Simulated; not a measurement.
A plane-wave DFT run (scalar-relativistic PAW potentials unless the input names others): input and command.

```yaml
crystal:
  lattice:
    - [0.0, 2.12585682, 2.12585682]
    - [2.12585682, 0.0, 2.12585682]
    - [2.12585682, 2.12585682, 0.0]
  atoms:
    - { symbol: Al, position: [0.0, 0.0, 0.0] }
    - { symbol: P, position: [0.75, 0.75, 0.75] }
basis:
  ecutwfc: 420
kpoints:
  mp_grid: { grid: [10, 10, 10] }
hamiltonian:
  xc: pbesol
scf:
  occupations: { method: fixed }
  max_iter: 80
output:
  forces: true
  eigenvalues: true
  stress: true
```

```bash
dft run input.yaml --threads 1 --pin off --max-ram 3072MiB --backend cpu --events-out ev --progress --plain --runs-dir out
```

Abridged log:
```
Pseudopotentials: kind: paw
Pseudopotential: Al, paw, valence charge 3, recommended cutoff 420 eV (normal)
Pseudopotential: P, paw, valence charge 5, recommended cutoff 420 eV (normal)
Functional definition: PBEsol
Crystal: 2 atoms, lattice volume = 19.215 Å³
Basis set: ecut = 420 eV, 339 PW (Γ), exchange–correlation on 48×48×48 points (8 copies of the dense FFT grid, shifted against one another)
Bands: 8, of which v1, the nominal top of the filled ones, is band 4 counted from 1 (3 counted from 0)
Symmetry: 24 space group operations
Space group: F-43m (ITA 216), of the structure as read, at distance tolerance 2.7e-5 Å
k-points: 47 of 1000 (time reversal used)
Initial density: superposition of atomic densities (neutral atoms: chi_scale 0, normalization atom), corrected by the library's trained network
Initial wavefunctions: pseudopotential atomic-orbital guess
Functional: x = pbesol(κ = 0.804, μ = 0.12345679), c = pbesol(β = 0.046)
SCF iter   1: F=—  HF=-1255.421504 eV  |F-HF|=—  |Δ(HF+E_count)|=         —  Δρ=9.01e-3  dr2=1.59e-2  ethr=1.77e-3  ⟨swp⟩=4.9  Hψ=2787  notcnv=0  defer=88
SCF iter   2: F=—  HF=-1255.414543 eV  |F-HF|=—  |Δ(HF+E_count)|=   6.96e-3  Δρ=2.99e-3  dr2=1.47e-3  ethr=1.99e-4  ⟨swp⟩=2.3  Hψ=885  notcnv=0  defer=91
SCF iter   3: F=—  HF=-1255.413740 eV  |F-HF|=—  |Δ(HF+E_count)|=   8.03e-4  Δρ=6.29e-4  dr2=5.13e-5  ethr=1.84e-5  ⟨swp⟩=3.0  Hψ=633  notcnv=0  defer=91
SCF iter   4: F=—  HF=-1255.413703 eV  |F-HF|=—  |Δ(HF+E_count)|=   3.70e-5  Δρ=4.50e-5  dr2=1.70e-7  ethr=6.41e-7  ⟨swp⟩=1.1  Hψ=396  notcnv=0  defer=69
SCF iter   5: F=-1255.413703 eV  HF=-1255.413703 eV  |F-HF|=1.16e-9  |Δ(HF+E_count)|=   4.52e-8  Δρ=4.71e-6  dr2=3.47e-9  ethr=2.13e-9  ⟨swp⟩=2.0  Hψ=552  notcnv=0  defer=69
SCF iter   6: F=-1255.413703 eV  HF=-1255.413703 eV  |F-HF|=2.02e-11  |Δ(HF+E_count)|=  5.33e-10  Δρ=5.88e-7  dr2=4.67e-11  ethr=4.34e-11  ⟨swp⟩=5.2  Hψ=2601  notcnv=0
SCF 1 converged in 6 iterations: F = -1255.413703 eV  dr2 = 4.67e-11
SCF converged after 6 iterations
Free energy (F): -1255.413703 eV
Harris-Foulkes:  -1255.413703 eV  (|F-HF|=2.02e-11)
Internal energy: -1255.413703 eV  (E = F + TS)
E sigma→0 (E₀):  -1255.413703 eV
Fermi energy:    15.436899 eV
--- Forces (eV/Å), atoms counted from 1 ---
  atom   1  Al     0.00000000     0.00000000     0.00000000
  atom   2  P      0.00000000     0.00000000     0.00000000
--- Stress (GPa, compression-positive) ---
      277.545106       0.000000       0.000000
        0.000000     277.545106       0.000000
        0.000000       0.000000     277.545106
  P = ⅓ Tr σ = 277.5451 GPa (2775.451 kbar)
```

**Question.** The run was meant for a cell not far from equilibrium. Find the fault.

**Answer.** The fault is a lattice far too small (lattice vectors times 0.800). Setting it back cures it. The run converged all the same, with an energy at zero smearing 5.1 eV/atom above the reference's, pressure 277.55 GPa, largest force 0.000 eV/Å, no gap on the mesh, so convergence alone doesn't show that an input is right. A reference run of the cell with lattice vectors 0.0000 2.6573 2.6573; 2.6573 0.0000 2.6573; 2.6573 2.6573 0.0000 Å and the atoms in their places converged, and the end of its own relaxation has pressure 8.99 GPa, largest force 0.000 eV/Å, gap on the mesh 1.27 eV (its cell was held, or driven to that pressure on purpose).

It took 0.49 s on 1 thread of AMD EPYC 9R45 96-Core Processor (Zen 5), with other jobs on the host, peak memory 0.32 GiB.